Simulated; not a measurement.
# TcO2 (P4_2/mnm): reference runs

How does TcO2 come out in PBE? The cell is run as given and disturbed.

Program: an electronic-structure code. These are calculated values, not measurements. Logs are shortened: lines on timing, memory, paths and dates and some standing lists are left out, and cuts for length are marked.

### Step 1. The crystal as given

It takes space group P4_2/mnm (No. 136, tetragonal). The conventional cell has a = 4.795 Å, b = 4.795 Å, c = 2.740 Å, α = 90.00°, β = 90.00°, γ = 90.00°. Tc (site symmetry mmm) has 6 O at 1.93 to 2.00 Å as nearest neighbours. Around O (site symmetry m2m) lie 3 Tc at 1.93 to 2.00 Å.

The cell comes from a database or a generator and needn't be the stable form of this composition.

### Step 2. Single point, PBE

Input file input.yaml:

```yaml
crystal:
  lattice:
    - [4.7950676061, 0.0, 0.0]
    - [0.0, 4.7950676061, 0.0]
    - [0.0, 0.0, 2.7400821023]
  atoms:
    - { symbol: Tc, position: [0.0, 0.0, 0.5] }
    - { symbol: Tc, position: [0.5, 0.5, 0.0] }
    - { symbol: O, position: [0.21576267, 0.21576267, 0.0] }
    - { symbol: O, position: [0.28423733, 0.71576267, 0.5] }
    - { symbol: O, position: [0.78423733, 0.78423733, 0.0] }
    - { symbol: O, position: [0.71576267, 0.28423733, 0.5] }
hamiltonian:
  xc: pbe
  pseudopotentials: { kind: paw }
kpoints:
  mp_grid: { grid: [6, 6, 10] }
scf:
  occupations: { method: fermi_dirac, width: 0.05 }
output:
  forces: true
  stress: true
  eigenvalues: true
```

Potentials or basis: built-in PAW earlier set.

On the command line:

```bash
dft run input.yaml --threads 2 --pin off --max-ram 5120MiB --backend cpu --events-out ev --progress --plain --runs-dir out
```

The log of the run:

```text
Warning: RAYON_NUM_THREADS=2 ignored (pool sized by the plan → 2); use --threads N
Engine: dft, x86_64-unknown-linux-gnu
Pseudopotentials: kind: paw
Pseudopotential: Tc, paw, valence charge 15, recommended cutoff 500 eV (normal), Tc.paw
Pseudopotential: O, paw, valence charge 6, recommended cutoff 420 eV (normal), O.paw
Functional definition: PBE
  parameter kappa = 0.804
  parameter beta = 0.06672455060314922
  exchange = pbe_x(kappa = kappa, mu = beta*pi^2/3)
  correlation = pbe_c(beta = beta)
Crystal: 6 atoms, lattice volume = 63.002 Å³
Basis set: ecut = 500 eV, 1569 PW (Γ), exchange–correlation on 72×72×40 points (8 copies of the dense FFT grid, shifted against one another)
Bands: 33, of which v1, the nominal top of the filled ones, is band 27 counted from 1 (26 counted from 0)
Symmetry: 16 space group operations
Space group: P42/mnm (ITA 136), of the structure as read, at distance tolerance 4.0e-5 Å
k-points: 60 of 360
Non-local potential: Tc, projectors of the file, l = 0: 3, l = 1: 3, l = 2: 2, l = 3: 2
Non-local potential: O, projectors of the file, l = 0: 2, l = 1: 2, l = 2: 1
PAW form: soft (Blöchl's): semilocal exchange-correlation on the pseudo side does not see the compensation charge
PAW one-centre angular grid: Tc, 590 points (default); XC on 64 Gauss nodes
PAW one-centre angular grid: O, 110 points (default); XC on 64 Gauss nodes
Initial density: superposition of atomic densities (chi_scale 0.1, normalization cell, long waves kept (reshape's long-wave potential 0.00 eV rms))
Initial wavefunctions: pseudopotential atomic-orbital guess
Functional: x = pbe(κ = 0.804, μ = 0.2195149727645171), c = pbe(β = 0.06672455060314922)
SCF iter   1: F=—  HF=-13065.187225 eV  |F-HF|=—  |Δ(HF+E_count)|=         —  Δρ=8.27e-2  dr2=4.19e0  ethr=3.10e-3  ⟨swp⟩=6.0  Hψ=7481  notcnv=0  defer=1
preconditioner: auto → Kerker (q_TF=auto, 2.659 Å⁻¹)  [metal: Δε(μ)=0.030 eV  Ē_g=9.563 eV  σ=0.050 eV  W_gap=0.15  n_scr=22 (ndim 8)  ℏωp=28.8 eV  f_vac=0.000  D(μ)=3.36/eV (n_scr^D=38)]
SCF iter   2: F=—  HF=-13064.683776 eV  |F-HF|=—  |Δ(HF+E_count)|=   5.03e-1  Δρ=4.36e-2  dr2=1.37e0  ethr=3.10e-3  ⟨swp⟩=2.0  Hψ=2767  notcnv=0  defer=1
SCF iter   3: F=—  HF=-13064.423715 eV  |F-HF|=—  |Δ(HF+E_count)|=   2.60e-1  Δρ=9.29e-3  dr2=1.00e-1  ethr=2.54e-3  ⟨swp⟩=2.2  Hψ=3230  notcnv=0  defer=1
SCF iter   4: F=—  HF=-13064.419641 eV  |F-HF|=—  |Δ(HF+E_count)|=   4.07e-3  Δρ=3.20e-3  dr2=6.95e-3  ethr=1.85e-4  ⟨swp⟩=2.8  Hψ=3785  notcnv=0  defer=10
SCF iter   5: F=—  HF=-13064.424338 eV  |F-HF|=—  |Δ(HF+E_count)|=   4.70e-3  Δρ=1.08e-3  dr2=6.86e-4  ethr=1.29e-5  ⟨swp⟩=2.2  Hψ=3008  notcnv=0  defer=10
SCF iter   6: F=—  HF=-13064.425266 eV  |F-HF|=—  |Δ(HF+E_count)|=   9.28e-4  Δρ=3.18e-4  dr2=5.79e-5  ethr=1.27e-6  ⟨swp⟩=2.0  Hψ=2919  notcnv=0  defer=10
SCF iter   7: F=—  HF=-13064.425176 eV  |F-HF|=—  |Δ(HF+E_count)|=   9.01e-5  Δρ=6.08e-5  dr2=1.36e-6  ethr=1.07e-7  ⟨swp⟩=2.0  Hψ=3054  notcnv=0  defer=10
SCF iter   8: F=-13064.425178 eV  HF=-13064.425178 eV  |F-HF|=1.35e-7  |Δ(HF+E_count)|=   2.60e-6  Δρ=1.25e-5  dr2=5.58e-8  ethr=1.85e-10  ⟨swp⟩=3.9  Hψ=8772  notcnv=0
SCF 1 converged in 8 iterations: F = -13064.425178 eV  dr2 = 5.58e-8
SCF converged after 8 iterations
Free energy (F): -13064.425178 eV
Harris-Foulkes:  -13064.425178 eV  (|F-HF|=1.35e-7)
Internal energy: -13064.400014 eV  (E = F + TS)
E sigma→0 (E₀):  -13064.412596 eV
Entropy (-TS):   -0.025165 eV (-4.194 meV/atom)
Fermi energy:    13.765392 eV
--- Per-component energies (eV) ---
  E_band       = -315.113993
  E_kinetic    = 1941.833290
  E_local      = -4452.405545  (includes V_loc(G=0)·N_el)
  E_nonlocal   = 767.384305
  E_hartree    = 1386.382256
  E_xc         = -769.668124
  E_vxc        = -960.818402  (∫ρ·V_xc dr)
  E_paw        = -7189.257303  (= ΣΔE_a)
  E_vpaw       = -383.874571  (= ΣTr[D̂ρ^β])
  E_aug_tail   = 0.004118  (compensation charges beyond the density's cutoff)
  E_ewald      = -4748.673012
  E_smearing   = -0.025165  (= −TS)
  E_closure    = 0.000000  (closes the sum)
  Σ components = -13064.425178   (vs F -13064.425178, Δ=0.00e0)
--- Forces (eV/Å), atoms counted from 1 ---
  atom   1  Tc     0.00000000    -0.00000000     0.00000000
  atom   2  Tc     0.00000000     0.00000000     0.00000000
  atom   3  O     -0.00740905    -0.00740905     0.00000000
  atom   4  O      0.00740905    -0.00740905     0.00000000
  atom   5  O      0.00740905     0.00740905     0.00000000
  atom   6  O     -0.00740905     0.00740905     0.00000000
  max |Σ_I F_I| component: 8.67e-18 eV/Å
--- Stress (GPa, compression-positive) ---
        6.550459       0.000000       0.000000
        0.000000       6.550459       0.000000
        0.000000       0.000000       6.232660
  P = ⅓ Tr σ = 6.4445 GPa (64.445 kbar)
--- Band table (eV; the first three rows and the last of 60) ---
  k-point 0: bands = ["-54.5273", "-54.5194", "-26.7338", "-26.7338", "-26.6190", "-26.6190", "-26.1862", "-26.1652", "-6.9441", "-6.0330", "-5.1987", "-5.1987", "4.7757", "5.0610", "5.6837", "7.7223", "7.7223", "8.5245", "8.5245", "9.9950", "10.5340", "10.5340", "10.8476", "10.8550", "10.9739", "11.3456", "12.3989", "13.2741", "13.2741", "15.7418", "15.9608", "17.7195", "17.7195"]
  k-point 1: bands = ["-54.5201", "-54.5125", "-26.7217", "-26.7217", "-26.6116", "-26.6116", "-26.2583", "-26.2387", "-6.8332", "-5.9592", "-5.2407", "-5.2407", "4.9364", "5.2688", "5.8181", "7.2614", "7.2614", "8.9643", "8.9643", "9.3776", "10.0513", "10.2804", "10.2804", "11.2892", "11.3610", "11.6228", "12.3134", "13.3439", "13.3439", "15.8596", "15.9743", "17.6326", "17.6326"]
  k-point 2: bands = ["-54.5011", "-54.4946", "-26.6903", "-26.6903", "-26.5916", "-26.5916", "-26.4438", "-26.4280", "-6.5329", "-5.7707", "-5.3537", "-5.3537", "5.3429", "5.7894", "6.2141", "6.7295", "6.7295", "8.3447", "9.0064", "9.3576", "9.3576", "9.6769", "9.6769", "11.1968", "12.0631", "12.2739", "12.4836", "13.5706", "13.5706", "15.5604", "16.4573", "17.5482", "17.5482"]
  k-point 59: bands = ["-54.4492", "-54.4492", "-26.9066", "-26.9066", "-26.6127", "-26.6127", "-26.5348", "-26.5348", "-5.7321", "-5.7321", "-5.4043", "-5.4043", "6.2115", "6.2115", "6.4271", "6.4271", "6.9156", "6.9156", "7.2196", "7.2196", "9.4658", "9.4658", "10.5985", "10.5985", "13.3303", "13.3303", "13.4271", "13.4271", "15.3642", "15.3642", "18.0487", "18.0487", "18.1774"]
```

Run time: 2.5 s. Hardware: 2 threads of INTEL XEON PLATINUM 8581C at 2.30GHz (Emerald Rapids), shared host; peak memory 0.45 GiB.

What came out:

```yaml
Free_energy: -13064.4252 eV
Pressure: 6.4 GPa
Largest_force: 0.010 eV/Å
Band_gap_on_the_k_mesh: none (metal or under the smearing width)
```

Forces on the atoms (eV/Å):
```
Tc   0.000  0.000  0.000
Tc   0.000  0.000  0.000
O   -0.007 -0.007  0.000
O    0.007 -0.007  0.000
O    0.007  0.007  0.000
O   -0.007  0.007  0.000
```

### Step 3. Single point, PBE (atoms moved at random, drawn with an rms of 0.05 Å)

Input file input.yaml:

```yaml
crystal:
  lattice:
    - [4.7950676061, 0.0, 0.0]
    - [0.0, 4.7950676061, 0.0]
    - [0.0, 0.0, 2.7400821023]
  atoms:
    - { symbol: Tc, position: [-0.010375, -0.001261, 0.489003] }
    - { symbol: Tc, position: [0.501572, 0.508322, -0.003172] }
    - { symbol: O, position: [0.229007, 0.216163, -0.009376] }
    - { symbol: O, position: [0.284324, 0.715333, 0.498287] }
    - { symbol: O, position: [0.782263, 0.780795, -0.000832] }
    - { symbol: O, position: [0.714977, 0.271048, 0.496636] }
hamiltonian:
  xc: pbe
  pseudopotentials: { kind: paw }
kpoints:
  mp_grid: { grid: [6, 6, 10] }
scf:
  occupations: { method: fermi_dirac, width: 0.05 }
output:
  forces: true
  stress: true
  eigenvalues: true
```

Potentials or basis: built-in PAW earlier set.

On the command line:

```bash
dft run input.yaml --threads 2 --pin off --max-ram 5120MiB --backend cpu --events-out ev --progress --plain --runs-dir out
```

The log of the run:

```text
Warning: RAYON_NUM_THREADS=2 ignored (pool sized by the plan → 2); use --threads N
[... 5 set-up lines as earlier in the session ...]
[... 58 lines left out ...]
  atom   6  O     -0.61426560     1.36871346    -0.03930451
  max |Σ_I F_I| component: 2.55e-5 eV/Å
--- Stress (GPa, compression-positive) ---
        8.727357       0.074619       0.615425
        0.074619       8.838363       0.424304
        0.615425       0.424304       4.091179
  P = ⅓ Tr σ = 7.2190 GPa (72.190 kbar)
--- Band table (eV; the first three rows and the last of 184) ---
  k-point 0: bands = ["-54.5344", "-54.5102", "-26.7817", "-26.7641", "-26.6360", "-26.6215", "-26.1607", "-26.1237", "-6.9733", "-6.1043", "-5.2069", "-5.0734", "4.7525", "5.1006", "5.6306", "7.7823", "7.8166", "8.5189", "8.5506", "10.0322", "10.3435", "10.4634", "10.8236", "10.8787", "11.0298", "11.5571", "12.3243", "13.2628", "13.3510", "15.8170", "15.9619", "17.5289", "17.5936"]
  k-point 1: bands = ["-54.5274", "-54.5033", "-26.7721", "-26.7535", "-26.6276", "-26.6125", "-26.2320", "-26.1953", "-6.8711", "-6.0449", "-5.2419", "-5.0935", "4.9035", "5.2977", "5.7584", "7.3226", "7.3442", "8.9341", "8.9529", "9.4263", "10.0437", "10.2426", "10.3059", "11.2227", "11.5125", "11.5747", "12.2690", "13.3636", "13.4093", "15.8661", "16.0355", "17.4533", "17.5128"]
  k-point 2: bands = ["-54.5090", "-54.4853", "-26.7473", "-26.7261", "-26.6052", "-26.5885", "-26.4156", "-26.3793", "-6.5980", "-5.9009", "-5.3369", "-5.1374", "5.2808", "5.7782", "6.1215", "6.7765", "6.8220", "8.3626", "8.9824", "9.3183", "9.3871", "9.7186", "9.7494", "11.1828", "11.9813", "12.3620", "12.3956", "13.6023", "13.6461", "15.5920", "16.4791", "17.3739", "17.4287"]
  k-point 183: bands = ["-54.4603", "-54.4378", "-26.8793", "-26.8462", "-26.6845", "-26.6590", "-26.5406", "-26.5187", "-5.9407", "-5.6717", "-5.4547", "-5.1355", "6.0086", "6.1565", "6.4136", "6.5021", "6.7013", "6.9444", "7.2824", "7.4356", "9.2671", "9.3668", "10.6683", "10.7544", "13.2617", "13.2979", "13.5297", "13.6342", "15.3593", "15.3783", "17.7210", "17.7958", "18.2958"]
```

Wall time 12 s (2 threads of INTEL XEON PLATINUM 8581C at 2.30GHz (Emerald Rapids), shared host); peak memory 0.64 GiB.

What came out:

| Property | Result |
| --- | --- |
| Free energy | -13064.2471 eV |
| Pressure | 7.2 GPa |
| Largest force | 2.143 eV/Å |
| Band gap on the k mesh | none (metal or under the smearing width) |

Forces on the atoms (eV/Å):
```
Tc   2.078  0.416  0.315
Tc  -0.472 -1.592 -0.027
O   -1.255 -0.638  0.083
O   -0.130  0.172 -0.107
O    0.393  0.273 -0.225
O   -0.614  1.369 -0.039
```

Stress tensor (GPa, compression positive):
```
8.73 0.07 0.62
0.07 8.84 0.42
0.62 0.42 4.09
```
